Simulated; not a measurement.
**ZnPt: how the free axis answers a strain**

ZnPt, P4/mmm, a = 2.877 Å, c = 3.525 Å. The structure is a COD entry; whether it is the stable form wasn't checked. The program: PBE, PAW, 420 eV, Γ-centred 14×14×12 mesh on 2 atoms, Gaussian smearing 0.10 eV; no spin polarisation. Series: biaxial strain in the a-b plane, c and atoms relaxed; x is the strain in per cent. y is the change of c in per cent of 3.525 Å.

```
x (%) y (%)
 -3.0   4.20
 -2.0   2.82
 -1.0      ?
  0.0   0.00
  1.0  -1.37
  2.0  -2.74
  3.0  -4.08
```

Q: Fit y = c1 x + c2 x² to the other rows, say what c1 measures, and predict the missing y.

A: Least squares on the rows shown. y = −1.383 x + 0.007245 x². With no stress along c, c1 = −2C13/C33 = -1.383. At x = -1.0 the fit asked for gives 1.39 %. The run gave 1.41 %, so the fit is 0.02 % too low, within twice the rms miss on the fitted rows (0.01 %).

Spin–orbit coupling is left out, which can shift energies with elements as heavy as these.

Wall time of the runs with 2 atoms in the input, where recorded: PBE single point, 6.2 s; PBE cell relaxation (6 runs), 22 to 31 s each. They ran on one thread (processor not recorded). The times give a sense of scale, and aren't a controlled comparison. The program was a development build.
